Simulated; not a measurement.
# TiAg: equation of state with r2SCAN

The system is TiAg.

```
Ag Ti
1.0
     2.90381    0.00000    0.00000
     0.00000    2.90381    0.00000
     0.00000    0.00000    8.13270
Ag Ti
2 2
Direct
  0.50000 0.00000 0.62675
  0.00000 0.50000 0.37325
  0.50000 0.00000 0.11651
  0.00000 0.50000 0.88349
```

The cell comes from a database or a generator and needn't be the stable form of this composition.

```json
{
  "Program": "unnamed code",
  "Task": "equation of state",
  "Functional": "r2SCAN",
  "Potentials or basis": "built-in PAW",
  "Cutoff": "500 eV",
  "Density cutoff": "2000 eV",
  "k mesh": "9 × 9 × 4",
  "Occupations": "fermi-dirac, width 0.05 eV",
  "Spin": "no spin polarisation"
}
```

| Item | Value |
| --- | --- |
| Equilibrium volume | 17.11 Å³/atom |
| Bulk modulus at fixed shape and positions | 117 GPa |
| Pressure derivative of the bulk modulus | 4.6 |

Energy against volume, from the lowest point:
```csv
volume (Å³/atom),energy (meV/atom)
16.115,23.40
16.458,9.61
16.801,2.03
17.144,0.00
17.487,2.93
17.830,10.29
18.173,21.60
```

All runs of the series together: 46 s on 2 threads of AMD EPYC 7R13 Processor (Zen 3), with other jobs on the host.

Caveat: the cell was scaled at fixed shape and fractional positions, which overstates the stiffness of a crystal with free parameters, most of all of layers and chains; the PAW data sets were made with another functional, which shifts forces and pressure a little.
